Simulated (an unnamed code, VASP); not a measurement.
**Ga35PtN36 (Pt_Ga): VASP beside the unnamed code**

One calculation is typed for both programs; each brings its own data sets. How far apart do they land? Of the first pair: The structure shown is the start of the unnamed-code relaxation below; VASP solves that cell, so the two are compared at the walk's first step.

Method: plane waves, with VASP 6.6.1 beside it; r2SCAN, in the unnamed code.

## (1) The starting structure

The cell holds 72 atoms: 35 Ga, 36 N and 1 Pt. Cell: a = 9.550 Å, b = 9.550 Å, c = 10.368 Å, α = 90.0°, β = 90.0°, γ = 120.0°. It derives from GaN (GaN (P6_3mc)). Nearest the centre at fractional (0.444, 0.556, 0.500): Pt72 at 0.05 Å, N55 at 1.92 Å, N56 at 1.97 Å, N52 at 1.97 Å, N40 at 1.97 Å, Ga22 at 3.13 Å, Ga33 at 3.13 Å, Ga20 at 3.15 Å.

As a file:

```xyz
72
Lattice="9.5498 0.0000 0.0000 -4.7749 8.2704 0.0000 0.0000 0.0000 10.3677" Properties=species:S:1:pos:R:3 pbc="T T T"
Ga    1.5492    0.8991    2.6047
Ga    0.0049    1.8338    5.1296
Ga    1.6096    0.8744    7.7572
Ga   -0.0413    1.8098   10.3606
Ga    0.0278    3.7138    2.5706
Ga   -1.5581    4.5733    5.1488
Ga    0.0490    3.6810    7.7797
Ga   -1.6317    4.5689   10.3478
Ga   -1.5485    6.4149    2.6055
Ga   -3.1675    7.3986    5.1841
Ga   -1.6069    6.4775    7.7866
Ga   -3.1995    7.3872    0.0263
Ga    4.8091    0.9018    2.5550
Ga    3.2129    1.8088    5.1513
Ga    4.8138    0.9491    7.7800
Ga    3.1371    1.8261   10.3480
Ga    3.1650    3.6667    2.5416
Ga    3.1465    3.6890    7.8024
Ga    1.5893    4.6246    0.0353
Ga    1.6029    6.4438    2.6347
Ga    0.0487    7.3605    5.1722
Ga    1.5853    6.4042    7.7304
Ga   -0.0404    7.3353    0.0201
Ga    7.9497    0.9588    2.6163
Ga    6.3583    1.8322    5.1302
Ga    7.9099    0.9092    7.7627
Ga    6.3421    1.8810   10.3562
Ga    6.3235    3.6551    2.5725
Ga    4.8051    4.6268    5.1557
Ga    6.3704    3.7178    7.7443
Ga    4.7341    4.5820    0.0213
Ga    4.8013    6.3936    2.6043
Ga    3.1502    7.3142    5.1748
Ga    4.7253    6.4328    7.7651
Ga    3.1457    7.3366   10.3336
N     1.6391    0.9326    4.5329
N     0.0469    1.8297    1.9639
N     1.5965    0.8807    9.6924
N    -0.0400    1.8436    7.1030
N    -0.0401    3.6776    4.5703
N    -1.5753    4.6376    1.9289
N     0.0445    3.6682    9.7458
N    -1.6107    4.5633    7.1664
N    -1.5590    6.4527    4.5726
N    -3.1511    7.3785    1.9215
N    -1.6352    6.4160    9.7426
N    -3.1856    7.3064    7.1541
N     4.7440    0.8981    4.5738
N     3.2104    1.8790    1.9571
N     4.7771    0.9373    9.7708
N     3.2180    1.8284    7.0977
N     3.1750    3.6470    4.5004
N     1.6259    4.5746    1.9182
N     3.1436    3.6906    9.7509
N     1.6126    4.6280    7.1017
N     1.5568    6.4415    4.5057
N     0.0479    7.3401    1.9400
N     1.5809    6.4189    9.6774
N    -0.0251    7.3778    7.0982
N     7.9514    0.9629    4.5177
N     6.3978    1.7998    1.9399
N     7.9609    0.9410    9.7691
N     6.3367    1.8727    7.1126
N     6.3623    3.6750    4.5903
N     4.7819    4.5807    1.9011
N     6.3469    3.6599    9.6811
N     4.7580    4.5922    7.0854
N     4.8206    6.4376    4.5601
N     3.1876    7.3943    1.9231
N     4.7355    6.4057    9.7394
N     3.1494    7.3877    7.1387
Pt    1.6371    4.6141    5.1864
```

## (2) the unnamed code: relaxation, r2SCAN

The unnamed code runs on its PAW soft_1 files.

The two programs are compared at the cell with which this relaxation starts, whose forces are those of its first step.

Contents of input.yaml:

```yaml
crystal:
  lattice:
    - [3.18327254, 0.0, 0.0]
    - [-1.59163627, 2.75679489, 0.0]
    - [0.0, 0.0, 5.18383161]
  atoms:
    - { symbol: Ga, position: [0.66666667, 0.33333333, 0.49910624] }
    - { symbol: Ga, position: [0.33333333, 0.66666667, 0.99910624] }
    - { symbol: "N", position: [0.66666667, 0.33333333, 0.87589376] }
    - { symbol: "N", position: [0.33333333, 0.66666667, 0.37589376] }
  supercell: [3, 3, 2]
  defects: [{ substitution: { at: 33, symbol: Pt } }]
basis:
  ecutwfc: 500
  xc_grid: 2
hamiltonian:
  xc: r2scan
  pseudopotentials: { kind: paw, paw: { folder: soft_1 } }
kpoints:
  mp_grid: { grid: [1, 1, 1], shift: [0.25, 0.25, 0.25] }
magnetization:
  spin_polarized: true
  initial_magnetization: 1
  spin_locking: { lock_magnetization: hard }
scf:
  occupations: { method: fixed }
  max_iter: 60
output:
  forces: true
  charged_corrections: { epsilon: [5.83, 5.83, 6.02], static_epsilon: [10.1, 10.1, 11.19] }
relax:
  f_tol: 0.02
  max_steps: 80
  random_displacement: { amplitude: 0.05, seed: 3776 }
checkpoint:
  write: "../q0_M1.relax.run"
  compress: false
  write_wavefunctions: true
  write_every: 100000
```

Command:

```bash
dft run input.yaml --threads 4 --pin off --max-ram 15073MiB --backend cpu --events-out ev --progress --plain --runs-dir out
```

Numbers of over 12 decimals in the logs are rounded to 6 here.

The log of the run:

```text
Warning: This run holds its total moment fixed (magnetization.spin_locking.lock_magnetization: hard) and mixes its density by anderson or broyden (scf.mixing.algorithm, typed or taken by auto). Slabs with a fixed moment have converged under broyden above another state at the same moment, at the default mixing steps and at smaller ones, and under scf.lower_state_search: standard, light or off a state that such a mixer [...]
Engine: dft, x86_64-unknown-linux-gnu
Pseudopotentials: kind: paw
Pseudopotential: Ga, paw, valence charge 13, recommended cutoff 500 eV (meta_gga), soft_1/Ga.paw
Pseudopotential: N, paw, valence charge 5, recommended cutoff 500 eV (meta_gga), soft_1/N.paw
Pseudopotential: Pt, paw, valence charge 18, recommended cutoff 500 eV (meta_gga), soft_1/Pt.paw
Functional definition: r2SCAN
  parameter k0 = 0.174
  parameter k1 = 0.065
  parameter a1 = 4.9479
  exchange = r2scan_x(k0 = k0, k1 = k1, a1 = a1)
  correlation = r2scan_c
Crystal: 72 atoms, lattice volume = 818.845 Å³
Basis set: ecut = 500 eV, 20899 PW (Γ), exchange–correlation on 144×144×160 points (8 copies of the dense FFT grid, shifted against one another)
Bands: 399, of which v1, the nominal top of the filled ones, is band 327 counted from 1 (326 counted from 0)
Symmetry: 1 space group operations
k-points: 1
Non-local potential: Ga, projectors of the file, l = 0: 2, l = 1: 2, l = 2: 3, l = 3: 1
Non-local potential: N, projectors of the file, l = 0: 2, l = 1: 2, l = 2: 1
Non-local potential: Pt, projectors of the file, l = 0: 3, l = 1: 2, l = 2: 2, l = 3: 1
PAW form: soft (Blöchl's): semilocal exchange-correlation on the pseudo side does not see the compensation charge
PAW frozen core: Ga, regenerated for the run's functional (the file was generated under x = pbe(κ = 0.804, μ = 0.219515), c = pbe(β = 0.066725))
PAW frozen core: N, regenerated for the run's functional (the file was generated under x = pbe(κ = 0.804, μ = 0.219515), c = pbe(β = 0.066725))
PAW frozen core: Pt, regenerated for the run's functional (the file was generated under x = pbe(κ = 0.804, μ = 0.219515), c = pbe(β = 0.066725))
PAW one-centre angular grid: Ga, 590 points (default); XC on 160 Gauss nodes
PAW one-centre angular grid: N, 302 points (default); XC on 160 Gauss nodes
PAW one-centre angular grid: Pt, 590 points (default); XC on 160 Gauss nodes
Initial density: superposition of atomic densities (chi_scale 0.1, normalization cell, long waves kept (reshape's long-wave potential 0.35 eV rms))
Starting moments: Σ|m| = 1 μB on 72 of 72 sites
Initial wavefunctions: pseudopotential atomic-orbital guess
Functional: x = r2scan, c = r2scan; τ floored in thin density (d = 2e-4 eV/Å³)
SCF iter   1: F=—  HF=-159119.739844 eV  |F-HF|=—  |Δ(HF+E_count)|=         —  Δρ=7.12e-2 (↑6.80e-2 ↓7.12e-2)  dr2=2.61e2  dr2_τ=4.20e0  dr2_m=5.87e-2  M=1.000 μB ∫|m|=1.023 μB  β_m=1.20  ethr=3.10e-3  ⟨swp⟩=4.0  Hψ=2102  notcnv=0  defer=138
preconditioner: auto → Resta (q_TF=auto, 2.627 Å⁻¹)  ε∞=4.4  [insulator: Δε(μ)=0.033 eV  Ē_g=17.797 eV  n_scr=236 (ndim 8)  ℏωp=33.0 eV  f_vac=0.000  ε∞_Penn≈4.4]
spin=Collinear: Resta preconditioning applied to the charge; magnetization (m = ρ↑ − ρ↓) channel mixes plain (no charge-response kernel on spin).
SCF iter   2: F=—  HF=-159093.270781 eV  |F-HF|=—  |Δ(HF+E_count)|=    2.65e1  Δρ=3.84e-2 (↑3.84e-2 ↓3.75e-2)  dr2=3.25e1  dr2_τ=1.99e0  dr2_m=1.46e-1  M=1.000 μB ∫|m|=1.140 μB  β_m=1.20  ethr=3.10e-3  ⟨swp⟩=4.0  Hψ=1545  notcnv=0  defer=141  κ⁻¹=1.0e0(r=1)
SCF iter   3: F=—  HF=-159091.483475 eV  |F-HF|=—  |Δ(HF+E_count)|=    1.79e0  Δρ=2.64e-2 (↑2.64e-2 ↓2.64e-2)  dr2=1.45e1  dr2_τ=5.51e-2  dr2_m=7.07e-3  M=1.000 μB ∫|m|=1.216 μB  β_m=1.20  ethr=3.10e-3  ⟨swp⟩=2.0  Hψ=1205  notcnv=0  defer=141  κ⁻¹=2.7e-2(r=2)
SCF iter   4: F=—  HF=-159090.854924 eV  |F-HF|=—  |Δ(HF+E_count)|=   6.29e-1  Δρ=1.32e-2 (↑1.24e-2 ↓1.32e-2)  dr2=2.89e0  dr2_τ=3.20e-2  dr2_m=1.03e-1  M=1.000 μB ∫|m|=1.792 μB  β_m=1.20  ethr=2.21e-3  ⟨swp⟩=2.5  Hψ=1529  notcnv=0  defer=141  κ⁻¹=5.6e-3(r=3)
SCF iter   5: F=—  HF=-159090.919359 eV  |F-HF|=—  |Δ(HF+E_count)|=   6.44e-2  Δρ=7.51e-3 (↑7.24e-3 ↓7.51e-3)  dr2=1.08e0  dr2_τ=1.15e-2  dr2_m=1.24e-2  M=1.000 μB ∫|m|=2.133 μB  β_m=1.20  ethr=4.43e-4  ⟨swp⟩=3.0  Hψ=1322  notcnv=0  defer=141  κ⁻¹=1.8e-3(r=4)
[...]
--- Relaxed structure (6 steps of the walk, 6 accepted, 0 SCFs on fresh bases) ---
  F+E_penalty+E_count = -159093.51097880 eV   max|allowed force component| = 1.372e-2 eV/Å
  atoms:
    - { symbol: Ga, position: [0.222206, 0.110969, 0.248999] }
    - { symbol: Ga, position: [0.109272, 0.220959, 0.499391] }
    - { symbol: N, position: [0.221767, 0.111571, 0.437525] }
    - { symbol: N, position: [0.110702, 0.220996, 0.186883] }
    - { symbol: Ga, position: [0.222247, 0.111299, 0.749087] }
    - { symbol: Ga, position: [0.110236, 0.221672, 0.999250] }
    - { symbol: N, position: [0.221749, 0.111301, 0.937140] }
    - { symbol: N, position: [0.110986, 0.222274, 0.687663] }
    - { symbol: Ga, position: [0.221158, 0.443951, 0.246120] }
    - { symbol: Ga, position: [0.110096, 0.557169, 0.499752] }
    - { symbol: N, position: [0.206593, 0.437623, 0.432423] }
    - { symbol: N, position: [0.110827, 0.556360, 0.186764] }
    - { symbol: Ga, position: [0.219487, 0.443178, 0.751566] }
    - { symbol: Ga, position: [0.110272, 0.556398, 0.999195] }
    - { symbol: N, position: [0.220403, 0.444066, 0.939602] }
    - { symbol: N, position: [0.111051, 0.555648, 0.687835] }
    - { symbol: Ga, position: [0.222210, 0.777892, 0.249111] }
    - { symbol: Ga, position: [0.110684, 0.889566, 0.499016] }
    - { symbol: N, position: [0.221609, 0.778629, 0.437609] }
    - { symbol: N, position: [0.111141, 0.888875, 0.187496] }
    - { symbol: Ga, position: [0.222238, 0.777885, 0.749243] }
    - { symbol: Ga, position: [0.110816, 0.889354, 0.999162] }
    - { symbol: N, position: [0.221797, 0.778358, 0.937247] }
    - { symbol: N, position: [0.111139, 0.889020, 0.687342] }
    - { symbol: Ga, position: [0.555536, 0.110862, 0.249367] }
    - { symbol: Ga, position: [0.443155, 0.219748, 0.499735] }
    - { symbol: N, position: [0.555337, 0.111095, 0.437520] }
    - { symbol: N, position: [0.443650, 0.220563, 0.186596] }
    - { symbol: Ga, position: [0.555952, 0.111290, 0.749096] }
    - { symbol: Ga, position: [0.443709, 0.221430, 0.999031] }
    - { symbol: N, position: [0.555538, 0.111578, 0.937152] }
    - { symbol: N, position: [0.444562, 0.222185, 0.687781] }
    - { symbol: Ga, position: [0.556546, 0.443437, 0.245292] }
    - { symbol: Pt, position: [0.446064, 0.553908, 0.498983] }
    - { symbol: N, position: [0.564400, 0.435742, 0.431752] }
    - { symbol: N, position: [0.444693, 0.555376, 0.186930] }
    - { symbol: Ga, position: [0.556985, 0.443209, 0.751695] }
    - { symbol: Ga, position: [0.444203, 0.555961, 0.997857] }
    - { symbol: N, position: [0.556109, 0.444026, 0.939663] }
    - { symbol: N, position: [0.444461, 0.555798, 0.704201] }
    - { symbol: Ga, position: [0.556183, 0.778930, 0.246196] }
    - { symbol: Ga, position: [0.443134, 0.890089, 0.499744] }
    - { symbol: N, position: [0.562638, 0.793550, 0.432459] }
    - { symbol: N, position: [0.443715, 0.889245, 0.186846] }
    - { symbol: Ga, position: [0.557082, 0.780760, 0.751623] }
    - { symbol: Ga, position: [0.443734, 0.889858, 0.999259] }
    - { symbol: N, position: [0.556089, 0.779780, 0.939657] }
    - { symbol: N, position: [0.444451, 0.889059, 0.687838] }
    - { symbol: Ga, position: [0.889013, 0.111122, 0.249530] }
[...]
- { symbol: Ga, position: [0.889244, 0.444580, 0.249386] }
    - { symbol: Ga, position: [0.780388, 0.557145, 0.499754] }
    - { symbol: N, position: [0.889078, 0.444967, 0.437531] }
    - { symbol: N, position: [0.779450, 0.556366, 0.186709] }
    - { symbol: Ga, position: [0.888836, 0.444228, 0.749110] }
    - { symbol: Ga, position: [0.778685, 0.556425, 0.999102] }
    - { symbol: N, position: [0.888552, 0.444575, 0.937178] }
    - { symbol: N, position: [0.777961, 0.555631, 0.687787] }
    - { symbol: Ga, position: [0.889097, 0.777871, 0.249056] }
    - { symbol: Ga, position: [0.779288, 0.891042, 0.499434] }
    - { symbol: N, position: [0.888635, 0.778498, 0.437566] }
    - { symbol: N, position: [0.779078, 0.889392, 0.186915] }
    - { symbol: Ga, position: [0.888907, 0.777942, 0.749133] }
    - { symbol: Ga, position: [0.778507, 0.889957, 0.999290] }
    - { symbol: N, position: [0.888812, 0.778341, 0.937199] }
    - { symbol: N, position: [0.777946, 0.889248, 0.687719] }
```

It took 7.2 min on 4 threads of Intel Xeon Platinum 8259CL at 2.50GHz (Skylake/Cascade Lake), shared host; peak memory 5.1 GiB.

In the SCF lines HF is the Harris–Foulkes energy and dr2 the Hartree energy of the density residual, in eV; the loop may stop once dr2 is under the threshold and the program's other checks hold. Hψ counts applications of the Hamiltonian.

## (3) VASP: single point, r2SCAN, start cell, pair 1

The same cell, functional and mesh now go to VASP, with its own data sets.

Lines of VASP's logs that name or quote its potential files are left out.

Contents of INCAR:

```
SYSTEM = Ga35PtN36
PREC = Accurate
ENCUT = 580
EDIFF = 1E-06
NELM = 200
ISMEAR = 0
SIGMA = 0.01
LREAL = Auto
ALGO = Normal
METAGGA = R2SCAN
LASPH = .TRUE.
NBANDS = 376
ISPIN = 2
MAGMOM = 0 0 -0 -0 -0 0 0 -0 0 -0 -0 0 -0 0 0 -0 -0 0 -0 -0 0 0 -0 -0 -0 0 0 -0 0 0 -0 0 0 -0 -0 0 -0 -0 0 0.15 -0 -0.01 0 -0 -0 -0 0 0.04 -0 -0 0 0.15 -0.01 -0.01 -0.17 0.15 -0 -0.01 0 0.01 0 -0 -0 0.04 -0 -0 0 0 -0 -0 0 0.34
LMAXMIX = 4
LORBIT = 11
LWAVE = .FALSE.
LCHARG = .FALSE.
ISIF = 2
ISYM = 0
NUPDOWN = 1
GGA_COMPAT = .FALSE.
LMIXTAU = .TRUE.
NCORE = 2
```

Contents of POSCAR:

```
Ga35PtN36
1.0
    9.5498176343      0.0000000000      0.0000000000
   -4.7749088171      8.2703846728      0.0000000000
    0.0000000000      0.0000000000     10.3676632292
Ga N Pt
35 36 1
Direct
    0.2165750740      0.1087098165      0.2512304791
    0.1113731847      0.2217272923      0.4947695432
    0.2214047744      0.1057237401      0.7482106458
    0.1050884365      0.2188296037      0.9993221974
    0.2274334948      0.4490503340      0.2479463253
    0.1133264677      0.5529724651      0.4966242524
    0.2276700507      0.4450846177      0.7503830736
    0.1053596691      0.5524464920      0.9980826702
    0.2256672524      0.7756414307      0.2513057130
    0.1156171926      0.8945949061      0.5000237648
    0.2233411957      0.7832199174      0.7510478328
    0.1115659293      0.8932070626      0.0025411484
    0.5580967197      0.1090395472      0.2464430936
    0.4457914266      0.2187098994      0.4968627825
    0.5614482965      0.1147615302      0.7504142282
    0.4388930538      0.2207972268      0.9981041794
    0.5530918059      0.4433516874      0.2451509027
    0.5525092949      0.4460437024      0.7525666901
    0.4460135166      0.5591754414      0.0034094251
    0.5574103985      0.7791383660      0.2541258278
    0.4500890069      0.8899855679      0.4988768332
    0.5531799881      0.7743500760      0.7456275179
    0.4392431260      0.8869393976      0.0019369621
    0.8904043203      0.1159261676      0.2523511752
    0.7765654728      0.2215327427      0.4948290552
    0.8832431653      0.1099403517      0.7487407556
    0.7778270074      0.2274336774      0.9988972222
    0.8831301333      0.4419453441      0.2481276584
    0.7828865179      0.5594470128      0.4972873719
    0.8918314099      0.4495301183      0.7469716009
    0.7727377783      0.5540264669      0.0020554073
    0.8892970932      0.7730706917      0.2511925728
    0.7720648829      0.8843829265      0.4991271307
    0.8837103408      0.7778158157      0.7489727269
    0.7729407108      0.8870927158      0.9967174639
    0.2280233985      0.1127669434      0.4372199308
    0.1155274637      0.2212350540      0.1894246521
    0.2204243195      0.1064933537      0.9348699688
    0.1072651203      0.2229149034      0.6851112775
    0.2181399307      0.4446752050      0.4408233465
    0.1154204920      0.5607486451      0.1860473240
    0.2264303119      0.4435358384      0.9400179948
    0.1072192408      0.5517697399      0.6912251914
    0.2268574751      0.7802206615      0.4410409462
    0.1161150466      0.8921647894      0.1853359776
    0.2166670293      0.7757860431      0.9397066421
    0.1081460872      0.8834466943      0.6900352415
    0.5510569587      0.1085902332      0.4411591020
    0.4497713158      0.2271968082      0.1887653907
    0.5568913096      0.1133329388      0.9424273131
    0.4475118959      0.2210760530      0.6846036414
    0.5529472922      0.4409669132      0.4340841230
    0.4468199186      0.5531313453      0.1850145937
    0.5523012129      0.4462420003      0.9405096196
    0.4486608572      0.5595906579      0.6849812579
    0.5524555269      0.7788646181      0.4345936881
    0.4487808612      0.8875211118      0.1871198897
    0.5536082610      0.7761366918      0.9334227768
    0.4434058594      0.8920773691      0.6846442485
    0.8908415548      0.1164295300      0.4357478537
    0.7787464630      0.2176193818      0.1871079294
    0.8905120259      0.1137792300      0.9422663318
    0.7767544262      0.2264340867      0.6860334718
    0.8883983369      0.4443509154      0.4427516499
    0.7776637784      0.5538684331      0.1833647523
    0.8858775430      0.4425311693      0.9337818741
    0.7758652029      0.5552642569      0.6834130164
    0.8939817683      0.7783899123      0.4398385537
    0.7808186047      0.8940676030      0.1854934866
    0.8831415183      0.7745399100      0.9394050313
    0.7764254075      0.8932723558      0.6885588239
    0.4503839166      0.5579085112      0.5002511063
```

Contents of KPOINTS:

```
Points of the shifted mesh
1
Reciprocal
 0.2500000000  0.2500000000  0.2500000000 1
```

The projector-augmented-wave data sets are Ga_d, N and Pt (PBE family, release 64).

Command:

```bash
mpirun -np 8 vasp_std
```

The log of the run:

```text
[banner, memory and clock lines left out]
running    8 mpi-ranks, on    1 nodes
[...]
|                                                                             |
|               ----> ADVICE to this user running VASP <----                  |
|                                                                             |
|     You enforced a specific xc type in the INCAR file but a different       |
|     [... a line on the potential file left out ...]
|     I HOPE YOU KNOW WHAT YOU ARE DOING!                                     |
|                                                                             |

 LDA part: xc-table for (None), standard interpolation
 POSCAR, INCAR and KPOINTS ok, starting setup
[...]
entering main loop
       N       E                     dE             d eps       ncg     rms          rms(c)
DAV:   1     0.132428614805E+05    0.13243E+05   -0.24253E+05  1504   0.350E+03
DAV:   2     0.262081557563E+04   -0.10622E+05   -0.10145E+05  1504   0.102E+03
DAV:   3    -0.465481440344E+03   -0.30863E+04   -0.29053E+04  1768   0.356E+02
DAV:   4    -0.937167762002E+03   -0.47169E+03   -0.45711E+03  1616   0.137E+02
[...]
DAV:  25    -0.821888552908E+03    0.12558E-05   -0.73661E-07   896   0.772E-03    0.148E-03
DAV:  26    -0.821888551656E+03    0.12524E-05   -0.26832E-07   872   0.337E-03    0.683E-04
DAV:  27    -0.821888551226E+03    0.42905E-06   -0.42592E-07   848   0.251E-03
   1 F= -.82188855E+03 E0= -.82188855E+03  d E =-.179548E-15  mag=     1.0000
```

OUTCAR, selected parts (step 3):

```text
  FREE ENERGIE OF THE ION-ELECTRON SYSTEM (eV)
  ---------------------------------------------------
  free  energy   TOTEN  =      -821.8885512265 eV

  energy  without entropy=     -821.8885512265  energy(sigma->0) =     -821.88855123

 magnetization (x)
# of ion       s       p       d       tot
------------------------------------------
    1       -0.000  -0.000   0.000  -0.000
    2       -0.006  -0.005   0.001  -0.009
    3       -0.000   0.000  -0.000  -0.000
    4        0.000   0.001   0.000   0.001
    5       -0.000  -0.000   0.004   0.004
    6        0.000   0.003   0.008   0.011
    7        0.001   0.002   0.002   0.005
    8       -0.000   0.000   0.000   0.000
    9        0.000  -0.000   0.000   0.000
   10       -0.000  -0.000  -0.000  -0.000
   11        0.000   0.000  -0.000   0.000
   12       -0.000   0.000   0.000   0.000
   13        0.000   0.000   0.000   0.000
[...]
--------------------------------------------------
tot          0.039   0.385   0.399   0.823

[... 1 further part left out ...]
```

The run ends at a pressure of 3.56 GPa, with forces up to 3.5 eV/Å.

(Part 1 of 2 ends here.)

[Lines on the potential files, build, host, timing and source positions are cut from VASP's logs without a mark.]

[Logs are printed without paths, hosts, clocks, repeated set-up lines and the standing remarks that a program may print on its own settings, such as how far it seeks lower states.]

[Hosts, paths, dates, database ids (printed as entryN), source tags and the programs' standing remarks are cut or masked in the printed files.]

[VASP runs that did not converge can be left out without a line of their own.]
